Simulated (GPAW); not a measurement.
Write an ASE script for GPAW 26.7.0 that does the following.

```
Task                : single point
Functional          : PBE
Potentials or basis : GPAW PAW data sets (gpaw-data 1.2.1)
Cutoff              : 600 eV
Basis               : pw
k mesh              : 6 × 6 × 6
Occupations         : fermi-dirac, width 0.05 eV
Spin                : no spin polarisation
Maxiter             : 120
Convergence         : default
```

The structure of Mg2Ge lies in POSCAR:

```
Mg2Ge
1.0
    0.0000000000      3.1890000000      3.1890000000
    3.1890000000      0.0000000000      3.1890000000
    3.1890000000      3.1890000000      0.0000000000
Ge Mg
1 2
Direct
    0.0000000000      0.0000000000      0.0000000000
    0.7500000000      0.7500000000      0.7500000000
    0.2500000000      0.2500000000      0.2500000000
```

These files were run (other wordings do the same):

run.py

```python
from ase.dft.bandgap import bandgap
from ase.io import read, write
from ase.units import GPa
from gpaw import GPAW, PW

atoms = read('POSCAR')

calc = GPAW(mode=PW(600),
            xc='PBE',
            kpts={'size': (6, 6, 6), 'gamma': True},
            occupations={'name': 'fermi-dirac', 'width': 0.05},
            nbands=22,
            maxiter=120,
            txt='gpaw.txt')
atoms.calc = calc
energy = atoms.get_potential_energy()
forces = atoms.get_forces()
stress = atoms.get_stress()
calc.write('gs.gpw')
write('result.traj', atoms)
print(f'Energy: {energy:.6f} eV')
print('Forces (eV/A):')
print(forces.round(4))
print('Stress (GPa):', (stress / GPa).round(3))
print('Fermi level:', round(calc.get_fermi_level(), 4), 'eV')
print(f'Gap: {bandgap(calc)[0]:.4f} eV, direct: {bandgap(calc, direct=True)[0]:.4f} eV')
```

Potentials or basis: GPAW PAW data sets (gpaw-data 1.2.1), pw.

Run with:

```bash
$ OMP_NUM_THREADS=1 python run.py
```

It gave:

```json
{"Pressure": "1.1 GPa", "Band gap on the k mesh": "0.13 eV, indirect (least direct gap 1.08 eV)"}
```

Caveat: the cutoff is short for stress and forces, so pressures can be off by a GPa or more.

It took 28 s on 1 thread of Intel(R) Xeon(R) Platinum 8259CL CPU @ 2.50GHz (Skylake/Cascade Lake) (shared host), peak memory 0.17 GiB.
